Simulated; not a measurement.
The system is Cl.

```
CELL_PARAMETERS angstrom
3.14500 -2.25000 0.00000
3.14500 2.25000 0.00000
0.00000 0.00000 8.21000
ATOMIC_POSITIONS crystal
Cl 0.37000 0.63000 0.40000
Cl 0.13000 0.87000 0.90000
Cl 0.63000 0.37000 0.60000
Cl 0.87000 0.13000 0.10000
```

- Program: an electronic-structure code
- Task: relaxation of cell and atoms
- Functional: PBE
- Potentials or basis: built-in PAW
- Cutoff: 420 eV (not typed: the program's choice for these potentials)
- k mesh: 7 × 7 × 4
- Occupations: fermi-dirac, width 0.05 eV
- Spin: no spin polarisation

At the start: volume 29.05 Å³/atom.

Task: Where does the relaxation end?

Result: It ends after 14 steps and the volume is 35.43 Å³/atom (+22.0 %); space group Cmce (No. 64, to 0.05 Å).

Step by step:
```tsv
step	energy change (eV)	largest force (eV/Å)	volume (Å³)
1	0.0000	0.0976	116.19
2	-0.0421	0.0322	122.62
3	-0.0628	0.0300	129.93
4	-0.0729	0.1437	132.13
5	-0.0764	0.0132	134.98
6	-0.0783	0.0127	134.75
7	-0.0784	0.0074	134.36
8	-0.0784	0.0006	133.82
9	-0.0840	0.0011	133.82
10	-0.0867	0.0047	136.85
11	-0.0877	0.0314	140.84
12	-0.0879	0.0069	141.98
13	-0.0880	0.0027	141.72
14	-0.0884	0.0026	141.72
```

Final structure:
```
Cl
1.0
     3.95599   -2.14751    0.00000
     3.95599    2.14751    0.00000
     0.00000    0.00000    8.34085
Cl
4
Direct
  0.38660 0.61340 0.39353
  0.11340 0.88660 0.89353
  0.61340 0.38660 0.60647
  0.88660 0.11340 0.10647
```

Caveat: the volume moved by over 15 %; the plane-wave basis is chosen anew once the cell has moved, so the energies of steps on either side of that aren't comparable.

Run time: the PBE cell relaxation behind this (4 atoms in its input) took 15 s (wall time) on 2 threads of AMD EPYC 9R45 (Zen 5), with a peak memory of 0.52 GiB. Launch command: `dft run input.yaml --threads 2 --pin off --max-ram 5632MiB --backend cpu --events-out ev --progress --plain --runs-dir out`. The host was shared with other jobs. The program was a development build.
